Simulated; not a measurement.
**K: distorted cells**

These are results of DFT PBE, scalar-relativistic, plane waves, PAW, not measurements.

Cutoff 420 eV; k points 4×4×10 on the computed 1-atom cell (Γ-centred); Gaussian smearing, width 0.10 eV; no spin polarisation.

Reference cell:

```
CELL_PARAMETERS angstrom
10.07961 0.00000 0.00000
0.00000 10.07961 0.00000
0.00000 0.00000 4.32460
ATOMIC_POSITIONS crystal
K 0.00000 0.00000 0.00000
```

Each variant moves atoms of this cell by the vectors given, if any (Å), and then applies a symmetric strain (tensor components, Cartesian axes). The reference cell isn't relaxed at this level. Energies are per atom at zero smearing, counted from the lowest variant. Pressure is positive in compression.

1. strain (xx yy zz yz xz xy, %) 6.40 6.40 -2.60 0.00 0.00 0.00
2. strain (xx yy zz yz xz xy, %) 2.54 2.54 -0.46 0.00 0.00 0.00
3. strain (xx yy zz yz xz xy, %) -2.89 -2.89 -4.39 0.00 0.00 0.00
4. strain (xx yy zz yz xz xy, %) -2.76 0.79 -1.42 0.00 -6.00 0.00

Problem. Order the variants by energy, lowest first.

Solution. 4 (0.0 meV/atom), 1 (0.5 meV/atom), 3 (0.6 meV/atom), 2 (1.3 meV/atom). Neighbours within 1 meV/atom are level.

Problem. Order them by pressure, highest first.

Solution. 3 (0.01 GPa), 1 (0.00 GPa), 4 (-0.01 GPa), 2 (-0.01 GPa).

This form isn't the element's structure at ambient conditions.

Run times: 4 timed runs behind this (PBE single point) took 15 to 28 s of wall time each, on one thread (processor not recorded). Launch command: `dft run input.yaml --threads 1 --pin off --max-ram 1331MiB --backend cpu --events-out ev --progress --plain --runs-dir out`. The program was a development build.
